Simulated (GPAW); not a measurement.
Runs of GPAW 26.7.0 on Fe2Ge. Symmetry: P6/mmm, No. 191, hexagonal system. Conventional cell: a = 4.164 Å, b = 4.164 Å, c = 2.626 Å, α = 90.00°, β = 90.00°, γ = 120.00°. Ge (site symmetry 6/mmm) is surrounded by 2 Ge at 2.63 Å and 12 Fe at 2.74 Å. Fe (site symmetry -6m2) has 5 Fe at 2.40 to 2.63 Å and 6 Ge at 2.74 Å as nearest neighbours. The cell comes from a database or a generator and needn't be the stable form of this composition.

```tsv
level	gap on the mesh (eV)	pressure (GPa)	moment (μB)	relaxed volume (Å³/atom)
PBEsol+D3(BJ)	none	0.0	(a)	11.48
PBEsol+D3	none	-0.2	4.09	12.04
PBEsol+D4	none	-0.1	(b)	12.17
PBEsol+D3(BJ)+ATM	none	-0.2	4.07	12.04
PBEsol	none	0.1	4.44	12.41
```

Alike in all rows: task relaxation of cell and atoms; potentials or basis PAW data sets generated in the run's folder for this functional, pw; spin collinear, ferromagnetic start; cell relaxed; k mesh 5 × 5 × 7; cutoff (eV) 600; smearing fermi-dirac 0.05 eV.

Question: Fill in the values left out.

Answer: (a) 2.35; (b) 4.26.

Caveats: each step starts from the last one's moments, so a moment once lost doesn't come back; the real-space grid changes only in steps as the cell moves; pairwise dispersion overbinds metals, which lowers pressure and volume (some runs).

A k mesh can miss the band edges, and the runs leave out spin-orbit coupling on Ge.

A gap of «none» marks a metal or a gap under the smearing width.

Cost: 5 timed runs behind this (inputs of 3 atoms) needed 2 to 4.9 min of wall time each (median 3 min), on one thread of Arm Neoverse V1. Among them: PBEsol cell relaxation, 2 min; PBEsol+D3 cell relaxation, 2.9 min; PBEsol+D4 cell relaxation, 4 min; PBEsol+D3(BJ) cell relaxation, 4.9 min. This isn't a like-for-like benchmark. The hosts were shared, so the times are rough.
